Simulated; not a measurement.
# Mg$_{2}$Si (Fm-3m): gap, valleys and masses

```yaml
crystal:
  lattice:
    - [0.00000, 3.16930, 3.16930]
    - [3.16930, 0.00000, 3.16930]
    - [3.16930, 3.16930, 0.00000]
  atoms:
    - { symbol: Mg, position: [0.25000, 0.25000, 0.25000] }
    - { symbol: Mg, position: [0.75000, 0.75000, 0.75000] }
    - { symbol: Si, position: [0.00000, 0.00000, 0.00000] }
```

Unless marked otherwise, the numbers come from r²SCAN, all-electron LAPW, scalar-relativistic. k mesh 6×6×6, fixed occupations, basis error target 1 meV/atom. The cell was relaxed by PAW under this functional.

Extrema are searched on a 10×10×10 mesh and refined by Newton steps; masses come from band slopes 0.005 Å⁻¹ away, 1/m* = (1/ħ²) d²E/dk², negative for holes (the finite step makes the lightest masses up to about 3 % heavy). k is in units of the reciprocal vectors.

Problem. Where are the band edges, and is the gap direct?

Solution. The valence maximum lies at Gamma (0.000, 0.000, 0.000) and the conduction minimum at X (0.000, -0.500, -0.500), so the generalised Kohn-Sham gap of 0.443 eV is indirect; the least direct gap on the mesh is 2.483 eV.

Problem. What are the electron masses at the edge?

Solution. The principal masses are 0.193, 0.193, 0.562 mₑ. One valley has a density-of-states mass (m₁m₂m₃)^(1/3) = 0.275; 3 valleys give N^(2/3) times that, 0.572; the direction-averaged conductivity mass 3/Σ(1/mᵢ) is 0.247 mₑ.

Problem. Several bands lie at or near the hole edge, or its surface isn't an ellipsoid. What are the masses by direction?

Solution. 

```csv
direction,branch from the edge,its level at the point (eV from the edge),m*/mₑ
100,1,0.000,-0.339
100,2,0.000,-0.339
100,3,0.000,-0.171
110,1,0.000,-7.47
110,2,0.000,-0.339
110,3,0.000,-0.115
111,1,0.000,-0.932
111,2,0.000,-0.932
111,3,0.000,-0.104
11-2,1,0.000,-1.18
11-2,2,0.000,-0.497
11-2,3,0.000,-0.112
```

Problem. Along the Cartesian direction 100 the conduction slope is 0.06784 eV·Å one step out. What is it four steps out, and what does that say?

Solution. 0.2714 eV·Å, 4.000 times the first; a parabola would give 4, so the band is nearly parabolic here.

Problem. What electronic dielectric constant and refractive index follow from the same bands (independent particles)?

Solution. ε∞ = (13.67, 13.67, 13.67), so n ≈ √ε∞ = 3.70 (mean over directions) well under the gap and the normal reflectivity is ((n − 1)/(n + 1))² = 0.330. With the conductivity mass, a hydrogenic donor screened by ε∞ alone would bind by 13.6 eV × m*/ε∞² = 18 meV; static screening by the ions makes it shallower. Local fields, left out here, lower ε∞ by several per cent.

Problem. What gap does PAW give in the same cell?

Solution. 0.441 eV, -2 meV from the LAPW value.

Problem. Cells strained by ±0.5 % (all lengths, zz alone, equal engineering shears γ in yz, zx, xy; ions relaxed) give deformation potentials. How do the edge levels move, in eV per unit strain against the centre of the top valence set?

Solution. 

```
point                  k        side  bands  level (eV)  d/dlnV  d/dε_zz    d/dγ  split/ε_zz  split/γ
Gamma     0.00 0.00 0.00     valence      3       0.000    0.00     0.00   0.00*        4.63     8.26
Gamma     0.00 0.00 0.00  conduction      1       2.504   -6.42    -6.42  -0.44*           –        –
    X   0.00 -0.50 -0.50     valence      2      -2.040    1.33    -0.59   0.00*        2.51     9.70
    X   0.00 -0.50 -0.50  conduction      1       0.443    1.10    -0.43   0.01*           –        –
    X   -0.50 -0.50 0.00     valence      2      -2.040    1.33     5.18   0.00*        0.00     9.70
    X   -0.50 -0.50 0.00  conduction      1       0.443    1.10     4.15   0.01*           –        –
    L    -0.50 0.00 0.00     valence      2      -0.739    0.33     0.33   -1.87        7.19     3.54
    L    -0.50 0.00 0.00  conduction      1       1.754   -4.11    -4.11   -3.57           –        –
    L  -0.50 -0.50 -0.50     valence      2      -0.739    0.33     0.33    5.62        7.19     0.00
    L  -0.50 -0.50 -0.50  conduction      1       1.754   -4.11    -4.11   10.72           –        –
```

For the triplet at Γ the single level moves against the pair by 3bε_zz and by 3√3 d (γ/2), so b = -1.54 eV and d = -3.18 eV.

Sets with another level within 0.15 eV are left out, since it mixes in under strain; the reference set stays in any case. Entries marked * vanish by symmetry to first order; what they show is the residue of the finite step. These cells use a basis error target of 0.5 meV/atom.

Keep in mind: semilocal gaps are low, and what follows the gap (onsets, screening, light masses) shifts with it; without spin-orbit coupling, bands that meet at the valence top are not the light and heavy holes of experiment; the frozen-core PAW files of the compared runs were fitted under PBE, their cores solved anew for this functional.

Run times: 10 timed runs behind this (inputs of 3 atoms) needed 3.4 to 21 s of wall time each (median 4.7 s), on 2 threads of Arm Neoverse V1. Among them: r2SCAN band structure, 21 s. Launch command: `dft run input.yaml --threads 2 --pin off --max-ram 6144MiB --backend cpu --events-out ev --progress --plain --runs-dir out`. The hosts were shared with other jobs. The program was a development build.
